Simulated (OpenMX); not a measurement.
# Sb (I4/mmm) in OpenMX: reference runs

Aim: a first look at Sb with PBE, on the cell as given and on a disturbed one, and energy against volume gives the equilibrium volume and stiffness.

All numbers are computed with OpenMX 3.8.5; they aren't measurements. Logs are shortened: lines on timing, memory, paths and dates and some standing lists are left out, and cuts for length are marked.

### Step 1. Starting point

Symmetry: I4/mmm, No. 139, tetragonal system. Conventional cell: a = 3.153 Å, b = 3.153 Å, c = 5.424 Å, α = 90.00°, β = 90.00°, γ = 90.00°. Sb (site symmetry 4/mmm) is surrounded by 12 Sb at 3.15 to 3.51 Å.

This isn't the form of Sb at room conditions, which is rhombohedral.

### Step 2. Single point, PBE

Sb.dat

```
System.CurrrentDirectory             ./
System.Name                          Sb
DATA.PATH                            ./DFT_DATA13
level.of.stdout                      1
level.of.fileout                     0
Species.Number                       1
<Definition.of.Atomic.Species
  Sb  Sb7.0-s3p2d2           Sb_PBE13
Definition.of.Atomic.Species>

Atoms.Number                         1
Atoms.SpeciesAndCoordinates.Unit     FRAC
<Atoms.SpeciesAndCoordinates
    1  Sb    0.0000000000    0.0000000000    0.0000000000   7.500  7.500
Atoms.SpeciesAndCoordinates>

Atoms.UnitVectors.Unit               Ang
<Atoms.UnitVectors
    -1.5765401831    1.5765401831    2.7119384313
     1.5765401831   -1.5765401831    2.7119384313
     1.5765401831    1.5765401831   -2.7119384313
Atoms.UnitVectors>

scf.XcType                           GGA-PBE
scf.SpinPolarization                 off
scf.ElectronicTemperature            580.226
scf.energycutoff                     500.0
scf.maxIter                          100
scf.EigenvalueSolver                 band
scf.Kgrid                            13 13 13
scf.Mixing.Type                      rmm-diisk
scf.Init.Mixing.Weight               0.05
scf.Min.Mixing.Weight                0.001
scf.Max.Mixing.Weight                0.3
scf.Mixing.History                   25
scf.Mixing.StartPulay                8
scf.criterion                        1.0e-8
scf.stress.tensor                    on
MD.Type                              nomd
```

Potentials or basis: OpenMX 2013 PBE set, Sb7.0-s3p2d2, grid cutoff 500 Ry.

On the command line:

```bash
$ openmx Sb.dat -nt 1 > Sb.std
```

Sb.out:

```text
Required cutoff energy (Ryd) for 3D-grids = 500.0000
      Used cutoff energy (Ryd) for 3D-grids = 482.0326, 482.0326, 500.3852
  Num. of grids of a-, b-, and c-axes = 36, 36, 30

  Num.Grid1.    36
  Num.Grid2.    36
  Num.Grid3.    30

  Cell_Volume =    181.947634382163 (Bohr^3)
  GridVol     =      0.004679723107 (Bohr^3)
  Cell vectors (bohr) of the grid cell (gtv)
    gtv_a = -0.082756359890,  0.082756359890,  0.142356125918
    gtv_b =  0.082756359890, -0.082756359890,  0.142356125918
    gtv_c =  0.099307631868,  0.099307631868, -0.170827351102
    |gtv_a| =  0.184289166233
    |gtv_b| =  0.184289166233
    |gtv_c| =  0.221146999480

***********************************************************

***********************************************************
                  SCF history at MD= 1
***********************************************************

   SCF=   1  NormRD=  1.000000000000  Uele= -13.607979539024
   SCF=   2  NormRD=  0.162611710569  Uele= -13.621409361657
   SCF=   3  NormRD=  0.153294073390  Uele= -13.632871073255
   SCF=   4  NormRD=  0.102449990414  Uele= -13.695606972207
   SCF=   5  NormRD=  0.069258139218  Uele= -13.735392631579
   SCF=   6  NormRD=  0.047313145952  Uele= -13.760704100931
   SCF=   7  NormRD=  0.032621457253  Uele= -13.776860524312
   SCF=   8  NormRD=  0.022668847823  Uele= -13.787209445892
   SCF=   9  NormRD=  0.001409871955  Uele= -13.806755245671
   SCF=  10  NormRD=  0.000044328081  Uele= -13.806274735968
   SCF=  11  NormRD=  0.000002423626  Uele= -13.806282539351
   SCF=  12  NormRD=  0.000000071289  Uele= -13.806281207575
   SCF=  13  NormRD=  0.000000003809  Uele= -13.806281300730
   SCF=  14  NormRD=  0.000000000619  Uele= -13.806281300479

***********************************************************
        Total energy (Hartree) at MD = 1
***********************************************************

  Uele.        -13.806281300479

  Ukin.         57.233973004998
  UH0.        -838.863134136997
  UH1.           0.000864421571
  Una.         -43.507964044679
  Unl.         -13.654710951699
  Uxc0.         -8.633710315667
  Uxc1.         -8.633710315667
  Ucore.       769.407147060838
  Uhub.          0.000000000000
  Ucs.           0.000000000000
  Uzs.           0.000000000000
  Uzo.           0.000000000000
  Uef.           0.000000000000
  UvdW           0.000000000000
  Utot.        -86.651245277302

  Note:

  Utot = Ukin+UH0+UH1+Una+Unl+Uxc0+Uxc1+Ucore+Uhub+Ucs+Uzs+Uzo+Uef+UvdW

  Uene:   band energy
  Ukin:   kinetic energy
  UH0:    electric part of screened Coulomb energy
  UH1:    difference electron-electron Coulomb energy
  Una:    neutral atom potential energy
  Unl:    non-local potential energy
  Uxc0:   exchange-correlation energy for alpha spin
  Uxc1:   exchange-correlation energy for beta spin
  Ucore:  core-core Coulomb energy
  Uhub:   LDA+U energy
  Ucs:    constraint energy for spin orientation
  Uzs:    Zeeman term for spin magnetic moment
  Uzo:    Zeeman term for orbital magnetic moment
  Uef:    electric energy by electric field
  UvdW:   semi-empirical vdW energy

  (see also PRB 72, 045121(2005) for the energy contributions)

  Chemical potential (Hartree)      -0.137658966294

***********************************************************
           Eigenvalues (Hartree) of SCF KS-eq.
***********************************************************

   Chemical Potential (Hatree) =  -0.13765896629364
   Number of States            =  15.00000000000006
   Eigenvalues
              Up-spin           Down-spin

   kloop=0
   k1=  -0.46154 k2=  -0.46154 k3=  -0.46154

    1   -1.21670218459237  -1.21670218459237
    2   -1.21486395659335  -1.21486395659335
    3   -1.21131379511120  -1.21131379511120
    4   -1.21089709161328  -1.21089709161328
    5   -1.21042880811347  -1.21042880811347
    6   -0.47971728292399  -0.47971728292399
    7   -0.33399764418251  -0.33399764418251
    8   -0.09343309813462  -0.09343309813462
    9   -0.08685936673491  -0.08685936673491
   10    0.14817458687008   0.14817458687008
   11    0.14849024681902   0.14849024681902
   12    0.66691928381208   0.66691928381208
   13    0.80186386090660   0.80186386090660
   14    1.08079584876957   1.08079584876957
   15    1.10993225454810   1.10993225454810
   [... 4 higher levels ...]

   kloop=1
   k1=  -0.46154 k2=  -0.46154 k3=  -0.38461

    1   -1.21541911505824  -1.21541911505824
    2   -1.21435095651657  -1.21435095651657
    3   -1.21188216017939  -1.21188216017939
    4   -1.21099209259791  -1.21099209259791
    5   -1.21087267994949  -1.21087267994949
    6   -0.46458646641706  -0.46458646641706
    7   -0.31359539999791  -0.31359539999791
    8   -0.15656329366103  -0.15656329366103
    9   -0.13957864600000  -0.13957864600000
   10    0.23432772962913   0.23432772962913
   11    0.26574968736822   0.26574968736822
   12    0.50246087828357   0.50246087828357
   13    0.56331570010651   0.56331570010651
   14    0.94187631187346   0.94187631187346
   15    0.99313024667831   0.99313024667831
   [... 4 higher levels ...]

   [... 1096 further k-points ...]

   kloop=1098
   k1=   0.00000 k2=  -0.00000 k3=   0.00000

    1   -1.21644212383471  -1.21644212383471
    2   -1.21459962008434  -1.21459962008434
    3   -1.21270629510018  -1.21270629510018
    4   -1.21260907148454  -1.21260907148454
    5   -1.21083307686537  -1.21083307686537
    6   -0.61615871527881  -0.61615871527881
    7    0.03110488171725   0.03110488171725
    8    0.06543433158189   0.06543433158189
    9    0.06547720954800   0.06547720954800
   10    0.24110351931179   0.24110351931179
   11    0.28937126137227   0.28937126137227
   12    0.30851422100543   0.30851422100543
   13    0.30861719044886   0.30861719044886
   14    0.34485804093951   0.34485804093951
   15    1.01735499434980   1.01735499434980
   [... 4 higher levels ...]

***********************************************************
                   Mulliken populations
***********************************************************

  Total spin moment (muB)   0.000000000

                    Up spin      Down spin     Sum           Diff
      1   Sb      7.500000000  7.500000000  15.000000000   0.000000000

 Sum of MulP: up   =     7.50000 down          =     7.50000
              total=    15.00000 ideal(neutral)=    15.00000

  Decomposed Mulliken populations

    1   Sb          Up spin      Down spin     Sum           Diff
            multiple
  s           0    0.913052731  0.913052731   1.826105462   0.000000000
   sum over m      0.913052731  0.913052731   1.826105462   0.000000000
  s           1    0.050868225  0.050868225   0.101736449   0.000000000
   sum over m      0.050868225  0.050868225   0.101736449   0.000000000
  s           2   -0.000480727 -0.000480727  -0.000961454   0.000000000
   sum over m     -0.000480727 -0.000480727  -0.000961454   0.000000000
   sum over m+mul  0.963440228  0.963440228   1.926880457   0.000000000
  px          0    0.413288890  0.413288890   0.826577781   0.000000000
  py          0    0.413288424  0.413288424   0.826576849   0.000000000
  pz          0    0.409721566  0.409721566   0.819443131   0.000000000
   sum over m      1.236298881  1.236298881   2.472597761   0.000000000
  px          1   -0.009126471 -0.009126471  -0.018252942   0.000000000
  py          1   -0.009126522 -0.009126522  -0.018253043   0.000000000
  pz          1   -0.008502731 -0.008502731  -0.017005462   0.000000000
   sum over m     -0.026755724 -0.026755724  -0.053511447   0.000000000
   sum over m+mul  1.209543157  1.209543157   2.419086314   0.000000000
  d3z^2-r^2   0    0.999988017  0.999988017   1.999976034   0.000000000
  dx^2-y^2    0    0.999604434  0.999604434   1.999208867   0.000000000
  dxy         0    1.000002175  1.000002175   2.000004350   0.000000000
  dxz         0    0.999838491  0.999838491   1.999676982   0.000000000
  dyz         0    0.999838491  0.999838491   1.999676981   0.000000000
   sum over m      4.999271607  4.999271607   9.998543214   0.000000000
  d3z^2-r^2   1    0.068737678  0.068737678   0.137475357   0.000000000
  dx^2-y^2    1    0.086809015  0.086809015   0.173618030   0.000000000
  dxy         1    0.047572485  0.047572485   0.095144969   0.000000000
  dxz         1    0.062312873  0.062312873   0.124625747   0.000000000
  dyz         1    0.062312957  0.062312957   0.124625913   0.000000000
   sum over m      0.327745008  0.327745008   0.655490016   0.000000000
   sum over m+mul  5.327016615  5.327016615  10.654033229   0.000000000

***********************************************************
       xyz-coordinates (Ang) and forces (Hartree/Bohr)
***********************************************************

<coordinates.forces
  1
    1    Sb     0.00000   0.00000   0.00000   0.000000000000  0.000000000000 -0.000000000000
coordinates.forces>

***********************************************************
       Fractional coordinates of the final structure
***********************************************************

     1     Sb     0.00000000000000   0.00000000000000   0.00000000000000
```

It took 32 s on 1 thread of Arm Neoverse V2, shared host; peak memory 0.45 GiB.

Results:

```
Free energy            : -2357.9049 eV
Pressure               : 4.4 GPa
Band gap on the k mesh : none (metal or under the smearing width)
```

Caveat: the basis has few d functions beyond the semicore shells, which can make volumes several per cent too large; the basis of atomic orbitals isn't converged, which shifts pressures, moduli and gaps. Spin-orbit coupling is left out, which matters for the levels of Sb.

### Step 3. Single point, PBE (cell strained at random at fixed volume)

Sb.dat, as its differences from that of step 2:

```diff
@@ -13,3 +13,3 @@
 <Atoms.SpeciesAndCoordinates
-    1  Sb    0.0000000000    0.0000000000    0.0000000000   7.500  7.500
+    1  Sb    0.0177470000    0.0046650000    0.0170070000   7.500  7.500
 Atoms.SpeciesAndCoordinates>
@@ -18,5 +18,5 @@
 <Atoms.UnitVectors
-    -1.5765401831    1.5765401831    2.7119384313
-     1.5765401831   -1.5765401831    2.7119384313
-     1.5765401831    1.5765401831   -2.7119384313
+    -1.5775790000    1.5802120000    2.7118280000
+     1.5669920000   -1.5442780000    2.6847840000
+     1.6042890000    1.5709880000   -2.6909380000
 Atoms.UnitVectors>
```

Potentials or basis: OpenMX 2013 PBE set, Sb7.0-s3p2d2, grid cutoff 500 Ry.

On the command line:

```bash
$ openmx Sb.dat -nt 1 > Sb.std
```

Run time: 33 s. Hardware: 1 thread of Arm Neoverse V2, shared host; peak memory 0.45 GiB.

It converged, with:

| Quantity | Value |
| --- | --- |
| Free energy | -2357.9044 eV |
| Pressure | 4.3 GPa |
| Band gap on the k mesh | none (metal or under the smearing width) |

Caveat: the basis has few d functions beyond the semicore shells, which can make volumes several per cent too large; the basis of atomic orbitals isn't converged, which shifts pressures, moduli and gaps.

### Step 4. Single point, PBE, 26.42 Å³/atom (volume scaled by 0.98)

Sb.dat, as its differences from that of step 3:

```diff
@@ -13,3 +13,3 @@
 <Atoms.SpeciesAndCoordinates
-    1  Sb    0.0177470000    0.0046650000    0.0170070000   7.500  7.500
+    1  Sb    0.0000000000    0.0000000000    0.0000000000   7.500  7.500
 Atoms.SpeciesAndCoordinates>
@@ -18,5 +18,5 @@
 <Atoms.UnitVectors
-    -1.5775790000    1.5802120000    2.7118280000
-     1.5669920000   -1.5442780000    2.6847840000
-     1.6042890000    1.5709880000   -2.6909380000
+    -1.5659590577    1.5659590577    2.6937369538
+     1.5659590577   -1.5659590577    2.6937369538
+     1.5659590577    1.5659590577   -2.6937369538
 Atoms.UnitVectors>
@@ -26,3 +26,2 @@
 scf.ElectronicTemperature            580.226
-scf.energycutoff                     500.0
 scf.maxIter                          100
@@ -37,3 +36,4 @@
 scf.criterion                        1.0e-8
-scf.stress.tensor                    on
 MD.Type                              nomd
+scf.Ngrid                            36 36 30
+scf.energycutoff                     500.0
```

Potentials or basis: OpenMX 2013 PBE set, Sb7.0-s3p2d2, fixed grid of 36 × 36 × 30 points.

On the command line:

```bash
$ openmx Sb.dat -nt 1 > Sb.std
```

Wall time 30 s (1 thread of Arm Neoverse V2, shared host); peak memory 0.46 GiB.

It converged, with:

| Property | Result |
| --- | --- |
| Free energy | -2357.8883 eV |
| Band gap on the k mesh | none (metal or under the smearing width) |

Caveat: the basis has few d functions beyond the semicore shells, which can make volumes several per cent too large; the basis of atomic orbitals isn't converged, which shifts pressures, moduli and gaps.

### Step 5. Single point, PBE, 27.50 Å³/atom (volume scaled by 1.02)

Sb.dat, as its differences from that of step 4:

```diff
@@ -18,5 +18,5 @@
 <Atoms.UnitVectors
-    -1.5659590577    1.5659590577    2.6937369538
-     1.5659590577   -1.5659590577    2.6937369538
-     1.5659590577    1.5659590577   -2.6937369538
+    -1.5869811508    1.5869811508    2.7298988119
+     1.5869811508   -1.5869811508    2.7298988119
+     1.5869811508    1.5869811508   -2.7298988119
 Atoms.UnitVectors>
```

On the command line:

```bash
$ openmx Sb.dat -nt 1 > Sb.std
```

Wall time 29 s (1 thread of Arm Neoverse V2, shared host); peak memory 0.45 GiB.

Results (log left out):

- Free energy: -2357.9167 eV
- Band gap on the k mesh: none (metal or under the smearing width)

Caveat: the basis has few d functions beyond the semicore shells, which can make volumes several per cent too large; the basis of atomic orbitals isn't converged, which shifts pressures, moduli and gaps.

(Continued in part 2 of 2.)
